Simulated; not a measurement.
## In2O3 with Cr replacing In: gradients before and after relaxing the atoms

Start: a supercell of In2O3 (corundum type, R-3c) built from an entry of the Crystallography Open Database (COD), with all atoms left at the host's positions.

```cif
data_CrIn15O24
_symmetry_space_group_name_H-M 'R3:H'
_symmetry_Int_Tables_number 146
_cell_length_a 10.9740
_cell_length_b 10.9740
_cell_length_c 14.5100
_cell_angle_alpha 90.000
_cell_angle_beta 90.000
_cell_angle_gamma 120.000
loop_
_atom_site_label
_atom_site_type_symbol
_atom_site_symmetry_multiplicity
_atom_site_Wyckoff_symbol
_atom_site_fract_x
_atom_site_fract_y
_atom_site_fract_z
Cr Cr 3 a 0.0000 0.0000 0.3573
In2 In 9 b 0.1667 0.8333 0.6906
In5 In 3 a 0.0000 0.0000 0.1427
In6 In 9 b 0.1667 0.8333 0.4760
In9 In 3 a 0.0000 0.0000 0.6427
In10 In 9 b 0.8333 0.1667 0.3094
In13 In 3 a 0.0000 0.0000 0.8573
In14 In 9 b 0.8333 0.1667 0.5240
O17 O 9 b 0.8157 0.9823 0.5833
O18 O 9 b 0.3157 0.4823 0.5833
O19 O 9 b 0.1490 0.1490 0.2500
O20 O 9 b 0.3157 0.9823 0.5833
O29 O 9 b 0.1843 0.0177 0.4167
O30 O 9 b 0.6843 0.5177 0.4167
O31 O 9 b 0.8510 0.8510 0.7500
O32 O 9 b 0.6843 0.0177 0.4167
```

One atom of each set is listed; the run and its k-mesh use a cell of 40 atoms with edges of 7.97, 7.97, 7.97 Å.

Computed with an electronic-structure code: DFT, PBE, plane waves and PAW, scalar-relativistic, collinear spin, 420 eV cutoff, Γ-centred 3×3×3 k-points, Fermi–Dirac smearing 0.01 eV. Start moments as typed (μB): 3 on each Cr, none on the rest.

The largest force at the start is 1.7 eV/Å. Relaxing the ions at fixed cell moves them by 0.172 Å at most (atom 37, O) and 0.069 Å rms.

| site | moved (Å) | first shell before | first shell after | V_zz before (10²¹ V/m²) | η before |
| --- | --- | --- | --- | --- | --- |
| Cr | 0.127 | 6 O at 2.12–2.26 Å | 6 O at 2.00–2.06 Å | 0.030 | 0.00 |
| In2 | 0.007 | 6 O at 2.12–2.26 Å | 6 O at 2.12–2.26 Å | 4.82 | 0.02 |
| In6 | 0.066 | 6 O at 2.12–2.26 Å | 6 O at 2.12–2.31 Å | 4.84 | 0.02 |
| In9 | 0.015 | 6 O at 2.12–2.26 Å | 6 O at 2.12–2.26 Å | 4.88 | 0.00 |
| In10 | 0.043 | 6 O at 2.12–2.26 Å | 6 O at 2.13–2.28 Å | 4.87 | 0.02 |
| In14 | 0.016 | 6 O at 2.12–2.26 Å | 6 O at 2.11–2.36 Å | 4.70 | 0.11 |
| O19 | 0.128 | 3 In at 2.12–2.26 Å, 1 Cr at 2.26 Å | 1 Cr at 2.06 Å, 3 In at 2.13–2.27 Å | -4.34 | 0.55 |
| O20 | 0.020 | 4 In at 2.12–2.26 Å | 4 In at 2.11–2.27 Å | -4.53 | 0.57 |
| O29 | 0.172 | 3 In at 2.12–2.26 Å, 1 Cr at 2.12 Å | 1 Cr at 2.00 Å, 3 In at 2.14–2.36 Å | -4.65 | 0.58 |
| O32 | 0.050 | 4 In at 2.12–2.26 Å | 4 In at 2.12–2.26 Å | -4.46 | 0.54 |

**Question.** What are V_zz and η after the relaxation?

**Answer.** 

```tsv
site	V_zz after	η after	change of V_zz
Cr	0.87	0.00	+0.84
In2	3.92	0.20	-0.90
In6	5.45	0.29	+0.61
In9	5.59	0.00	+0.71
In10	5.23	0.44	+0.36
In14	6.34	0.64	+1.64
O19	-4.34	0.36	0.00
O20	-4.76	0.67	-0.23
O29	-4.48	0.76	+0.17
O32	-4.03	0.59	+0.43
```

The largest change of V_zz is on In14, from 4.70 to 6.34. In per cent, |V_zz| changes by -19 to +35 on In, -10 to +5 on O (all sites that start above 2). Where |V_zz| stays above 0.1, η moves most on In14, from 0.11 to 0.64. The table leaves out 6 of the 16 sites, with |V_zz| up to 5.02; their tensors move by 0.70 at most along any direction. The statements above cover all sites. The electronic state changes along with the positions (absolute moment from 3.4 to 3.2 μB, the gap closes), so the changes aren't those of geometry alone. The host's own positions weren't relaxed first, so part of the change far from the defect can be the host's relaxation.

The defect repeats with the cell of 40 atoms, so it feels its images: sites between two images don't show the values beside a lone defect, and zeros or small values of η there can come from the images' arrangement. In and O carry a gradient in the pure host already, so the values there aren't the defect's effect alone. Without spin–orbit coupling (the program notes it for In) the gradients can shift by some per cent, and by up to a factor of two, as the program warns.
Before: With a gap of 0.6 eV on this mesh, small gradients can still move by 0.1 × 10²¹ V/m² or more as the k-mesh gets denser. The cell keeps the host's lattice, where the PBE pressure is 6 GPa. The neighbours have not yet relaxed around the defect (largest force 1.7 eV/Å), so a real crystal will differ.
After: The relaxation keeps the site symmetry 3 of the start, so the impurity can move only along its axis; a distortion that would localise the partly filled state isn't explored. The defect cell has no gap above 0.1 eV on its mesh, so the values can hang on the smearing and the k-mesh. The cell keeps the host's lattice, where the PBE pressure is 5 GPa.

Run times: of two timed runs behind this (inputs of 40 atoms), the shorter took 2 min of wall time and the longer 7.2 min, on 4 threads of Arm Neoverse V1. Launch command: `dft run input.yaml --threads 4 --pin off --max-ram 8192MiB --backend cpu --events-out ev --progress --plain --runs-dir out`. The machines were shared, and the program was a development build.
